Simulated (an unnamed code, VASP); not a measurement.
# Ni3Ge in VASP and in the unnamed code

The input INCAR:

```
PREC = Accurate ; ENCUT = 520
EDIFF = 1E-6 ; ISMEAR = 0
SIGMA = 0.1 ; LREAL = F
LASPH = T ; NELM = 80
ALGO = Fast ; ISIF = 2
LWAVE = F ; LCHARG = F
GGA = PS ; NBANDS = 30
```

The input KPOINTS:

```
Automatic mesh
0
Gamma
  2 2 2
```

File POSCAR:

```
Ni3Ge
1.0
    3.4921308755      0.0330371922      0.0133476459
    0.0330371922      3.5189143404     -0.0344976617
    0.0133476459     -0.0344976617      3.5199447481
Ni Ge
3 1
Direct
    0.4739496166      0.0232595574      0.5124385135
   -0.0224428142      0.4625648026      0.4958186937
    0.4663278887      0.5002115001     -0.0363427871
   -0.0032233850      0.0275891387     -0.0046931609
```

Input for the unnamed code:

```yaml
crystal:
  lattice:
    - [3.4921308755, 0.0330371922, 0.0133476459]
    - [0.0330371922, 3.5189143404, -0.0344976617]
    - [0.0133476459, -0.0344976617, 3.5199447481]
  atoms:
    - { symbol: Ni, position: [0.4739496166, 0.0232595574, 0.5124385135] }
    - { symbol: Ni, position: [-0.0224428142, 0.4625648026, 0.4958186937] }
    - { symbol: Ni, position: [0.4663278887, 0.5002115001, -0.0363427871] }
    - { symbol: Ge, position: [-0.003223385, 0.0275891387, -0.0046931609] }
basis:
  ecutwfc: 420
kpoints:
  mp_grid: { grid: [2, 2, 2] }
hamiltonian:
  xc: pbesol
scf:
  occupations: { method: gaussian, width: 0.1 }
output:
  forces: true
  stress: true
  eigenvalues: true
```

Change from the starting cell: kmesh displaced: [2, 2, 2] Gamma-centred.

Alike in both runs: task single point; functional PBEsol; k mesh 2 × 2 × 2; occupations gaussian, width 0.1 eV; no spin polarisation.

|  | VASP | unnamed code |
| --- | --- | --- |
| version | VASP 6.6.1 | unnamed code |
| potentials or method | VASP PAW PBE potentials, release 64 (Ni, Ge_d) | scalar-relativistic, plane waves, PAW |
| plane-wave cutoff (eV) | 520 | 420 |
| valence electrons in the cell | 44 | 68 |

|  | VASP | unnamed code | unnamed code less VASP |
| --- | --- | --- | --- |
| gap on the k mesh at the Fermi level (eV) | none | none | - |
| pressure (GPa) | 6.6 | 6.5 | -0.13 |
| largest component of the traceless stress (GPa) | 4.12 | 4.20 | +0.085 |
| rms of the force components (eV/Å) | 1.380 | 1.404 | +0.0238 |

Atom by atom the forces differ by 0.033 eV/Å (rms over components). A gap of «none» marks a metal or a gap that the smearing closes. The two sets of potentials don't hold the same shells in valence.

Caveats: the k mesh is coarse (spacing up to 0.90 Å⁻¹), so the values aren't converged; the PAW data sets were made with another functional, which shifts forces and pressure a little (VASP). Spin polarisation is off, so any magnetic state and its effect on volume and gap are missing.

Cost of the runs:

- unnamed code: 3.8 s of wall time on 1 thread of an Intel Xeon at 2.5 GHz (Skylake/Cascade Lake), started by `dft run input.yaml --threads 1 --pin off --max-ram 2560MiB --backend cpu --events-out ev --progress --plain --runs-dir out`.

Each run was timed once on a shared host, so it is rough. A run may also have computed things that aren't shown. The unnamed code was a development build.
